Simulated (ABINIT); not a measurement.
Here is an ABINIT 10.8.3 (patched build) calculation.

The input run.abi:

```
# Datasets: ground state, then fixed potential
ndtset 2

# Pseudopotentials
pp_dirpath "./"
pseudos "Hf.GGA_PBE-JTH.xml, Se.GGA_PBE-JTH.xml, S.GGA_PBE-JTH.xml"

# Structure
acell 3.7020407655 3.7020407656 6.2831612907 Angstrom
rprim
     1.0000000000     0.0000000000     0.0000000000
    -0.5000000000     0.8660254038     0.0000000000
     0.0000000000     0.0000000000     1.0000000000
ntypat 3
znucl 72 34 16
natom 3
typat 1 2 3
xred
     0.0000000000     0.0000000000     0.9881210900
     0.3333333333     0.6666666667     0.2424842600
     0.6666666667     0.3333333333     0.7693946500

# Plane-wave basis
ecut 653.073270 eV
pawecutdg 46.0

# Exchange and correlation
ixc -263267
usekden 1
pawxcdev 0

# Bands and occupations
occopt 3
tsmear 0.05 eV

# SCF cycle
nstep 100

# Output
iomode 3
prtwf 0
prteig 0
prtebands 0
enunit 1
prtden1 1
prtkden1 1

# Dataset 1
kptopt1 1
ngkpt1 8 8 5
nshiftk1 1
shiftk1 0.0 0.0 0.0
nband1 16
tolvrs1 1.0e-7

# Dataset 2: bands along G-M-K-G-A-L-H-A
iscf2 -2
getden2 1
getkden2 1
nband2 22
nbdbuf2 4
tolwfr2 1.0e-11
kptopt2 -7
ndivsm2 5
prteig2 1
prtvol2 -3
kptbounds2
     0.0000000000     0.0000000000     0.0000000000
     0.5000000000     0.0000000000     0.0000000000
     0.3333333333     0.3333333333     0.0000000000
     0.0000000000     0.0000000000     0.0000000000
     0.0000000000     0.0000000000     0.5000000000
     0.5000000000     0.0000000000     0.5000000000
     0.3333333333     0.3333333333     0.5000000000
     0.0000000000     0.0000000000     0.5000000000
```

Potentials or basis: JTH PAW PBE v2.0.

Run with:

```console
$ abinit run.abi > log 2>&1
```

What does it give for the band gap along the path?

1.09 eV, indirect (least direct gap 1.93 eV).

What does it give for the band gap on the k mesh?

1.11 eV, indirect (least direct gap 1.93 eV).

Forces in eV/Å, atoms in the order of the input:
```
Hf   0.000  0.000  0.892
Se   0.000  0.000 -0.611
S    0.000  0.000 -0.281
```

Caveat: the PAW data sets were made with another functional, which shifts forces and pressure a little; spin-orbit coupling is left out, which moves the levels of the heavy elements. SCAN opens gaps a little over a GGA but as a rule still falls short of measured ones.

Time and hardware: the SCAN band structure behind this (3 atoms in its input) took 6.3 min on one thread of Arm Neoverse V2. The host was shared with other jobs.
